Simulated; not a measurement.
**BAs: field gradients as cell or settings change**

More tests of how the quadrupolar parameters of BAs respond to changes of cell, atoms or settings. The cell is an entry of the Crystallography Open Database (COD). Its positions were relaxed in an earlier run. Planned: spin-orbit coupling at the relaxed positions; functional LDA at the relaxed positions; functional PBEsol at the relaxed positions.

Method: DFT, PBE, plane-wave PAW, default files, scalar-relativistic, as far as a step names no other.

1 further run of the same task is left out (it didn't finish).

### Step 1. Starting point

Symmetry: F-43m, No. 216, cubic system. The conventional cell has a = 4.777 Å, b = 4.777 Å, c = 4.777 Å, α = 90.00°, β = 90.00°, γ = 90.00°. Around B (site symmetry -43m) lie 4 As at 2.07 Å. As (site symmetry -43m) is surrounded by 4 B at 2.07 Å.

As a file:

```
CELL_PARAMETERS angstrom
0.00000 2.38850 2.38850
2.38850 0.00000 2.38850
2.38850 2.38850 0.00000
ATOMIC_POSITIONS crystal
B 0.00000 0.00000 0.00000
As 0.25000 0.25000 0.25000
```

The earlier run gave: gap on the mesh 1.20 eV, largest force 0.000 eV/Å, pressure 2.8 GPa.

Site by site (atoms counted from 1):

| site | atoms | first shell | V_zz (10²¹ V/m²) | η | C_Q (MHz) |
| --- | --- | --- | --- | --- | --- |
| B | 1 | 4 As at 2.07 Å | 0.00 | – | 0 (¹¹B) |
| As | 2 | 4 B at 2.07 Å | 0.00 | – | 0 (⁷⁵As) |

Conventions: |V_zz| ≥ |V_yy| ≥ |V_xx|, η = (V_xx − V_yy)/V_zz, C_Q = eQV_zz/h. Nuclear quadrupole moments: year-2017 set (Pyykkö).

### Step 2. Spin-orbit coupling at the relaxed positions

Input file input.yaml:

```yaml
crystal:
  lattice:
    - [0.0, 2.3885, 2.3885]
    - [2.3885, 0.0, 2.3885]
    - [2.3885, 2.3885, 0.0]
  atoms:
    - { symbol: B, position: [0.0, 0.0, 0.0] }
    - { symbol: As, position: [0.25, 0.25, 0.25] }
kpoints:
  mp_grid: { grid: [16, 16, 16] }
scf:
  occupations: { method: fermi_dirac, width: 0.02 }
hamiltonian:
  xc: pbe
  pseudopotentials: { kind: paw_fr }
output:
  forces: true
  stress: true
  populations: true
  efg:
    quadrupole_moments_barn: { B: 0.04059, As: 0.311 }
    contact_densities: true
magnetization:
  noncollinear: true
  spin_orbit: true
```

The run is started by

```
$ dft run input.yaml --threads 1 --pin off --max-ram 3072MiB --backend cpu --events-out ev --progress --plain --runs-dir out
```

Output, shortened:

```text
Warning: RAYON_NUM_THREADS=1 ignored (pool sized by the plan → 1); use --threads N
[...]
Pseudopotentials: kind: paw_fr
Pseudopotential: B, paw_fr, valence charge 3, recommended cutoff 420 eV (normal), B.paw#standard-fr
Pseudopotential: As, paw_fr, valence charge 15, recommended cutoff 420 eV (normal), As.paw#standard-fr
Functional definition: PBE
[...]
non-collinear run that drives no moment, with spin-orbit: no starting moment large enough to seed its density (crystal.atoms[].spin), no starting occupations that ask for one, no magnetisation constraint and no magnetic field, so the semilocal B_xc is pinned to zero
Crystal: 2 atoms, lattice volume = 27.252 Å³
Basis set: ecut = 420 eV, 531 PW (Γ), exchange–correlation on 48×48×48 points (8 copies of the dense FFT grid, shifted against one another)
Bands: 26, of which v1, the nominal top of the filled ones, is band 18 counted from 1 (17 counted from 0)
Symmetry: 24 space group operations + 24 with time reversal
Magnetic group: BNS 216.75 (UNI 1577), of the structure as read, at distance tolerance 3.0e-5 Å
k-points: 145 of 4096 (time reversal used)
Projection manifold: j_resolved (fully-relativistic pseudo-atomic orbitals)
[...]
SCF iter   1: F=—  HF=-5012.867891 eV  |F-HF|=—  |Δ(HF+E_count)|=         —  Δρ=7.82e-2  dr2=2.10e0  dr2_m=0.00e0 (ungated)  ethr=3.10e-3  |M|=0.00e0 ∫|m|=0.00e0 μB  |m|>n=0.0e0 m-floor=0.0e0 τ_xc=0.0e0  β_m=0.30  ⟨swp⟩=7.0  Hψ=19468  notcnv=0
[...]
SCF iter   7: F=-5012.226850 eV  HF=-5012.226850 eV  |F-HF|=1.44e-9  |Δ(HF+E_count)|=   1.59e-7  Δρ=5.59e-6  dr2=4.66e-9  dr2_m=0.00e0 (ungated)  ethr=5.56e-10  |M|=0.00e0 ∫|m|=0.00e0 μB  |m|>n=0.0e0 m-floor=0.0e0 τ_xc=0.0e0  ⟨swp⟩=9.9  Hψ=17358  notcnv=0
[...]
SCF converged after 7 iterations
Magnetization: |M| = 0.0000 μB,  M = (+0.0000, +0.0000, +0.0000) μB
Absolute magnetization: 0.0000 μB (∫|m|)
  site 0: m = (+0.0000, +0.0000, +0.0000) μB, |m| = 0.0000 μB  (R = 0.85 Å)
  site 1: m = (+0.0000, +0.0000, +0.0000) μB, |m| = 0.0000 μB  (R = 0.85 Å)
Free energy (F): -5012.226850 eV
[...]
E sigma→0 (E₀):  -5012.226850 eV
Fermi energy:    11.742893 eV
[...]
--- Forces (eV/Å), atoms counted from 1 ---
  atom   1  B      0.00000000    -0.00000000    -0.00000000
  atom   2  As     0.00000000    -0.00000000    -0.00000000
[...]
--- Stress (GPa, compression-positive) ---
        2.760870      -0.000000      -0.000000
       -0.000000       2.760870       0.000000
       -0.000000       0.000000       2.760870
  P = ⅓ Tr σ = 2.7609 GPa (27.609 kbar)
--- PAW observables at the nuclei: V_zz in 10²¹ V/m², potentials from the cell's mean, atoms counted from 1 ---
  atom   1  B  V_zz =    +0.000000   η = 0.0000   by run symmetry: forbidden   C_q = +0.0000 MHz
            electrostatic potential = -326.799395 V   contact ρ = 486.288812 e/Å³
  atom   2  As V_zz =    -0.000000   η = 0.0000   by run symmetry: forbidden   C_q = -0.0000 MHz
            electrostatic potential = -4516.943805 V   contact ρ = 235673.355689 e/Å³
--- Band table (eV; the first three rows and the last of 145) ---
[... band rows left out ...]
[...]
--- Löwdin populations: 2 sites ---
  site symbol       q [e]
     0      B      3.5942
     1     As     14.3679
  spilling = 0.002105 (of n_electrons = 18.000000)
```

It took 17 s on 1 thread of Intel Xeon 6975P-C (Granite Rapids), shared host; peak memory 0.58 GiB.

State: gap on the mesh 1.13 eV, largest force 0.000 eV/Å, pressure 2.8 GPa.

The printed gradients, by site:

```tsv
site	atoms	first shell	V_zz (10²¹ V/m²)	η	C_Q (MHz)
B	1	4 As at 2.07 Å	0.00	–	0 (¹¹B)
As	2	4 B at 2.07 Å	0.00	–	0 (⁷⁵As)
```

### Step 3. Functional LDA at the relaxed positions

Changes to input.yaml since step 2:

```diff
@@ -13,4 +13,4 @@
 hamiltonian:
-  xc: pbe
-  pseudopotentials: { kind: paw_fr }
+  xc: lda
+  pseudopotentials: { kind: paw }
 output:
@@ -22,4 +22,5 @@
     contact_densities: true
-magnetization:
-  noncollinear: true
-  spin_orbit: true
+  write_density: true
+  write_potential: true
+  elf: true
+  volumetric_format: npy
```

The run is started by

```
$ dft run input.yaml --threads 1 --pin off --max-ram 3072MiB --backend cpu --events-out ev --progress --plain --runs-dir out
```

Output:

```text
Warning: RAYON_NUM_THREADS=1 ignored (pool sized by the plan → 1); use --threads N
Engine: dft, x86_64-unknown-linux-gnu
Pseudopotentials: kind: paw
Pseudopotential: B, paw, valence charge 3, recommended cutoff 420 eV (normal), B.paw
Pseudopotential: As, paw, valence charge 15, recommended cutoff 420 eV (normal), As.paw
Functional definition: SPW92
  exchange = slater_x
  correlation = pw_c
Crystal: 2 atoms, lattice volume = 27.252 Å³
Basis set: ecut = 420 eV, 531 PW (Γ)
Bands: 13, of which v1, the nominal top of the filled ones, is band 9 counted from 1 (8 counted from 0)
Symmetry: 24 space group operations
Space group: F-43m (ITA 216), of the structure as read, at distance tolerance 3.0e-5 Å
k-points: 145 of 4096 (time reversal used)
Non-local potential: B, projectors of the file, l = 0: 2, l = 1: 2, l = 2: 1
Non-local potential: As, projectors of the file, l = 0: 2, l = 1: 2, l = 2: 3, l = 3: 1
PAW form: soft (Blöchl's): semilocal exchange-correlation on the pseudo side does not see the compensation charge
PAW frozen core: B, regenerated for the run's functional, and the local potential with it (the file was generated under x = pbe(κ = 0.804, μ = 0.2195149727645171), c = pbe(β = 0.06672455060314922))
PAW frozen core: As, regenerated for the run's functional, and the local potential with it (the file was generated under x = pbe(κ = 0.804, μ = 0.2195149727645171), c = pbe(β = 0.06672455060314922))
PAW one-centre angular grid: B, 110 points (default); XC on 64 Gauss nodes
PAW one-centre angular grid: As, 590 points (default); XC on 64 Gauss nodes
Initial density: superposition of atomic densities (neutral atoms: chi_scale 0, normalization atom), corrected by the library's trained network
Initial wavefunctions: pseudopotential atomic-orbital guess
Functional: x = slater, c = lda
SCF iter   1: F=—  HF=-4923.524261 eV  |F-HF|=—  |Δ(HF+E_count)|=         —  Δρ=7.16e-3  dr2=1.41e-2  ethr=1.77e-3  ⟨swp⟩=6.0  Hψ=10417  notcnv=0
preconditioner: auto → none  [insulator: Δε(μ)=1.139 eV  Ē_g=12.350 eV  σ=0.020 eV  W_gap=1.00  n_scr=8 (ndim 8)  ℏωp=20.1 eV  f_vac=0.001  D(μ)=0.00/eV (n_scr^D=0)  ε∞_Penn≈3.7]
SCF iter   2: F=—  HF=-4923.519924 eV  |F-HF|=—  |Δ(HF+E_count)|=   4.34e-3  Δρ=2.14e-3  dr2=7.32e-4  ethr=7.81e-5  ⟨swp⟩=2.0  Hψ=3689  notcnv=0
SCF iter   3: F=—  HF=-4923.519607 eV  |F-HF|=—  |Δ(HF+E_count)|=   3.17e-4  Δρ=1.04e-3  dr2=1.24e-4  ethr=4.07e-6  ⟨swp⟩=2.0  Hψ=3767  notcnv=0
SCF iter   4: F=—  HF=-4923.519585 eV  |F-HF|=—  |Δ(HF+E_count)|=   2.23e-5  Δρ=3.68e-4  dr2=1.43e-5  ethr=6.88e-7  ⟨swp⟩=1.0  Hψ=1885  notcnv=0
SCF iter   5: F=—  HF=-4923.519581 eV  |F-HF|=—  |Δ(HF+E_count)|=   3.37e-6  Δρ=6.02e-5  dr2=4.10e-7  ethr=7.93e-8  ⟨swp⟩=2.0  Hψ=3042  notcnv=0
SCF iter   6: F=-4923.519581 eV  HF=-4923.519581 eV  |F-HF|=8.82e-11  |Δ(HF+E_count)|=   1.14e-8  Δρ=4.58e-6  dr2=2.01e-9  ethr=5.56e-10  ⟨swp⟩=7.2  Hψ=9279  notcnv=0
SCF 1 converged in 6 iterations: F = -4923.519581 eV  dr2 = 2.01e-9
SCF converged after 6 iterations
Free energy (F): -4923.519581 eV
Harris-Foulkes:  -4923.519581 eV  (|F-HF|=8.82e-11)
Internal energy: -4923.519581 eV  (E = F + TS)
E sigma→0 (E₀):  -4923.519581 eV
Fermi energy:    11.402562 eV
--- Per-component energies (eV) ---
  E_band       = -216.246476
  E_kinetic    = 152.601503
  E_local      = -1703.035540  (includes V_loc(G=0)·N_el)
  E_nonlocal   = -651.989701
  E_hartree    = 941.438977
  E_xc         = -111.065728
  E_vxc        = -117.900170  (∫ρ·V_xc dr)
  E_paw        = -1827.815168  (= ΣΔE_a)
  E_vpaw       = 221.199151  (= ΣTr[D̂ρ^β])
  E_aug_tail   = 0.000008  (compensation charges beyond the density's cutoff)
  E_ewald      = -1725.774997
  E_core_change = 2.121064  (= ΣΔE_core)
  E_smearing   = -0.000000  (= −TS)
  E_closure    = 0.000000  (closes the sum)
  Σ components = -4923.519581   (vs F -4923.519581, Δ=0.00e0)
--- Forces (eV/Å), atoms counted from 1 ---
  atom   1  B      0.00000000    -0.00000000     0.00000000
  atom   2  As    -0.00000000    -0.00000000     0.00000000
  max |Σ_I F_I| component: 7.03e-16 eV/Å
--- Stress (GPa, compression-positive) ---
       -3.925424       0.000000       0.000000
       -0.000000      -3.925424       0.000000
       -0.000000       0.000000      -3.925424
  P = ⅓ Tr σ = -3.9254 GPa (-39.254 kbar)
--- PAW observables at the nuclei: V_zz in 10²¹ V/m², potentials from the cell's mean, atoms counted from 1 ---
  atom   1  B  V_zz =    +0.000000   η = 0.0000   by run symmetry: forbidden   C_q = +0.0000 MHz
            electrostatic potential = -326.694735 V   contact ρ = 475.552281 e/Å³
  atom   2  As V_zz =    -0.000000   η = 0.0000   by run symmetry: forbidden   C_q = -0.0000 MHz
            electrostatic potential = -4516.231385 V   contact ρ = 234335.194334 e/Å³
--- Band table (eV; the first three rows and the last of 145) ---
  k-point 0: bands = ["-25.0615", "-25.0615", "-25.0615", "-25.0386", "-25.0386", "-4.5510", "10.8404", "10.8404", "10.8404", "14.0937", "14.0937", "14.0937", "15.4872"]
  k-point 1: bands = ["-25.0614", "-25.0612", "-25.0612", "-25.0385", "-25.0385", "-4.4869", "10.2082", "10.7118", "10.7118", "14.2078", "14.2622", "14.2622", "15.8526"]
  k-point 2: bands = ["-25.0610", "-25.0603", "-25.0603", "-25.0385", "-25.0385", "-4.2959", "8.8836", "10.4034", "10.4034", "14.1940", "14.6684", "14.6684", "16.7601"]
  k-point 144: bands = ["-25.0580", "-25.0544", "-25.0459", "-25.0413", "-25.0355", "-0.2766", "2.9168", "5.3440", "5.6408", "16.0400", "16.6942", "17.5476", "17.8894"]
--- Löwdin populations: 2 sites ---
  site symbol       q [e]
     0      B      3.5645
     1     As     14.3988
  spilling = 0.002043 (of n_electrons = 18.000000)
```

Run time: 5.2 s. Hardware: 1 thread of Intel Xeon 6975P-C (Granite Rapids), shared host; peak memory 0.41 GiB.

State: gap on the mesh 1.14 eV, largest force 0.000 eV/Å, pressure -3.9 GPa.

Against step 2 (V_zz in 10²¹ V/m²):

| site | atoms | V_zz, PBE+SOC | V_zz, LDA | η, PBE+SOC | η, LDA |
| --- | --- | --- | --- | --- | --- |
| B | 1 | 0.00 | 0.00 | – | – |
| As | 2 | 0.00 | 0.00 | – | – |

The maps below are laid out on this run's own conventional cell (a, b, c = 4.777, 4.777, 4.777 Å).

Density in a lattice plane of the grid's cell (edges 4.78 and 4.78 Å, at 0.000 of the third edge), which holds B.

Ten even steps from ' ' (0.04 e/Å³) to '@' (0.68 e/Å³):
```
**%%@@%%**==::....              ....::==**%%@@%%
@@@@@@##++==--::..              ..::--==++##@@@@
######**++==--::......      ......::--==++**####
==========------::::..........::::------========
::::------------------::::::------------------::
......::::------==================------::::....
    ......::--==++**##########**++==--::......  
        ..::--==++##@@@@@@@@@@##++==--::..      
        ....::==**%%@@%%**%%@@%%**==::....      
          ..::==**@@@@++::++@@@@**==::..        
        ....::==**%%@@%%**%%@@%%**==::....      
        ..::--==++##@@@@@@@@@@##++==--::..      
    ......::--==++**##########**++==--::......  
......::::------==================------::::....
::::------------------::::::------------------::
==========------::::..........::::------========
######**++==--::......      ......::--==++**####
@@@@@@##++==--::..              ..::--==++##@@@@
**%%@@%%**==::....              ....::==**%%@@%%
::++@@@@**==::..                  ..::==**@@@@++
```
Columns run along the first of these edges and rows up along the second, over one cell in 24 and 20 even steps from the bottom left corner. Atoms in the plane (fractional): B at (0.00, 0.00), B at (0.50, 0.50).

ELF in the same plane.

Ten even steps from ' ' (0.00) to '@' (0.73):
```
  ..==%%%%%%**--::..          ..::--**%%%%%%==..
==++%%@@@@%%**==--....      ....--==**%%@@@@%%++
##%%@@@@@@%%**++==--::......::--==++**%%@@@@@@%%
##%%%%%%%%##****++====------====++****##%%%%%%%%
++++**##**************++++++**##**********##**++
----====++****##%%%%%%%%##%%%%%%%%##****++====--
....::--==++**%%@@@@@@%%##%%@@@@@@%%**++==--::..
    ....--==**%%@@@@%%++==++%%@@@@%%**==--....  
      ..::--**%%%%%%==..  ..==%%@@%%**--::..    
        ..--++##%%**::      ::**%%##++--..      
      ..::--**%%%%%%==..  ..==%%%%%%**--::..    
    ....--==**%%@@@@%%++==++%%@@@@%%**==--....  
....::--==++**%%@@@@@@%%##%%@@@@@@%%**++==--::..
----====++****##%%%%%%%%##%%%%%%%%##****++====--
++++**##**********##**++++++**##**************++
##%%%%%%%%##****++====------====++****##%%%%%%%%
##%%@@@@@@%%**++==--::......::--==++**%%@@@@@@%%
==++%%@@@@%%**==--....      ....--==**%%@@@@%%++
  ..==%%@@%%**--::..          ..::--**%%%%%%==..
    ::**%%##++--..              ..--++##%%**::  
```
Columns run along the first of these edges and rows up along the second, over one cell in 24 and 20 even steps from the bottom left corner. Atoms in the plane (fractional): B at (0.00, 0.00), B at (0.50, 0.50).

Both are smooth fields of the valence electrons: close to the nuclei they are not physical.

The highest ELF values outside the cores: 0.89 on the B–As line, 0.8 Å from B.

### Step 4. Functional PBEsol at the relaxed positions

Changes to input.yaml since step 3:

```diff
@@ -13,3 +13,3 @@
 hamiltonian:
-  xc: lda
+  xc: pbesol
   pseudopotentials: { kind: paw }
@@ -22,5 +22 @@
     contact_densities: true
-  write_density: true
-  write_potential: true
-  elf: true
-  volumetric_format: npy
```

The run is started by

```
$ dft run input.yaml --threads 1 --pin off --max-ram 3072MiB --backend cpu --events-out ev --progress --plain --runs-dir out
```

Output, shortened:

```text
Warning: RAYON_NUM_THREADS=1 ignored (pool sized by the plan → 1); use --threads N
[...]
[... 3 set-up lines as earlier in the session ...]
Functional definition: PBEsol
[...]
Crystal: 2 atoms, lattice volume = 27.252 Å³
Basis set: ecut = 420 eV, 531 PW (Γ), exchange–correlation on 48×48×48 points (8 copies of the dense FFT grid, shifted against one another)
Bands: 13, of which v1, the nominal top of the filled ones, is band 9 counted from 1 (8 counted from 0)
[... 2 set-up lines as earlier in the session ...]
k-points: 145 of 4096 (time reversal used)
[...]
--- Stress (GPa, compression-positive) ---
       -0.795134       0.000000      -0.000000
       -0.000000      -0.795134       0.000000
       -0.000000       0.000000      -0.795134
  P = ⅓ Tr σ = -0.7951 GPa (-7.951 kbar)
--- PAW observables at the nuclei: V_zz in 10²¹ V/m², potentials from the cell's mean, atoms counted from 1 ---
  atom   1  B  V_zz =    +0.000000   η = 0.0000   by run symmetry: forbidden   C_q = +0.0000 MHz
            electrostatic potential = -326.527295 V   contact ρ = 481.558913 e/Å³
  atom   2  As V_zz =    -0.000000   η = 0.0000   by run symmetry: forbidden   C_q = -0.0000 MHz
            electrostatic potential = -4516.146362 V   contact ρ = 235037.566491 e/Å³
--- Band table (eV; the first three rows and the last of 145) ---
  k-point 0: bands = ["-24.7838", "-24.7838", "-24.7838", "-24.7609", "-24.7609", "-4.4022", "11.0344", "11.0344", "11.0344", "14.2782", "14.2782", "14.2782", "15.6932"]
[...]
--- Löwdin populations: 2 sites ---
  site symbol       q [e]
     0      B      3.5777
     1     As     14.3861
  spilling = 0.002014 (of n_electrons = 18.000000)
```

Run time: 4.6 s. Hardware: 1 thread of Intel Xeon 6975P-C (Granite Rapids), shared host; peak memory 0.41 GiB.

At the end: gap on the mesh 1.10 eV, largest force 0.000 eV/Å, pressure -0.8 GPa.

Against step 2 (V_zz in 10²¹ V/m²):

| site | atoms | V_zz, PBE+SOC | V_zz, PBEsol | η, PBE+SOC | η, PBEsol |
| --- | --- | --- | --- | --- | --- |
| B | 1 | 0.00 | 0.00 | – | – |
| As | 2 | 0.00 | 0.00 | – | – |

### Step 5. Results

| quantity | value |
| --- | --- |
| state (step 1) | gap on the mesh 1.20 eV, largest force 0.000 eV/Å, pressure 2.8 GPa |
| V_zz by site, step 1 (10²¹ V/m²) | all zero by symmetry |
| contact density, step 1 (a₀⁻³) | B 72.1, As 34894.7 |

**Reading.** All gradients vanish by symmetry in step 1.

These are semilocal Kohn-Sham gaps, which aren't the measured quantity. Such gaps usually fall short of the measured ones.
